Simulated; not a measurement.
How far is PAW off for MnRh?

```
Mn Rh
1.0
     2.77893    0.00000    0.00000
     0.00000    2.77893    0.00000
     0.00000    0.00000    3.56000
Mn Rh
1 1
Cartesian
  0.0000 0.0000 0.0000
  1.3895 1.3895 1.7800
```

Atoms are numbered in the order listed.

The cell comes from COD entry 1538826, which wasn't checked; take it as a given geometry.

Other magnetic orders may lie lower; this is the state that the run reached.

All numbers are computed: DFT, PBEsol, PAW with the program's default frozen-core files, scalar-relativistic; DFT, PBEsol, all-electron LAPW, scalar-relativistic.

For PAW: a Γ-centred 12×12×9 k mesh, Fermi–Dirac smearing of 0.05 eV, cutoff 420 eV, spin-polarised from start moments Mn1 4 μB; the PAW files were made with PBE, and the program remakes their frozen cores for this functional. LAPW targets a basis error of 0.5 meV/atom. The runs share mesh, smearing and spin set-up. Plane-wave (PAW) pressures include the program's estimate of the Pulay term.

Stress and pressure are positive in compression.

Levels count from the Fermi level.

| quantity | PAW | LAPW |
| --- | --- | --- |
| pressure (GPa) | -8.16 | -8.19 |
| stress xx (GPa) | -5.61 | -5.65 |
| stress zz (GPa) | -13.27 | -13.28 |
| moment of the cell (μB) | 3.397 | 3.394 |
| highest filled spin-up level at Z (eV) | -0.261 | -0.261 |
| highest filled spin-up level at M (eV) | -0.477 | -0.481 |
| lowest empty spin-up level at M (eV) | 0.160 | 0.160 |
| highest filled spin-up level at Γ (eV) | -0.867 | -0.870 |
| lowest empty spin-up level at Γ (eV) | 0.229 | 0.230 |

PAW's pressure differs from the LAPW value by +0.03 GPa.

Timing: of two timed runs behind this (inputs of 2 atoms), the shorter took 9.2 s of wall time and the longer 50 s, on one thread (processor not recorded). The program was a development build.
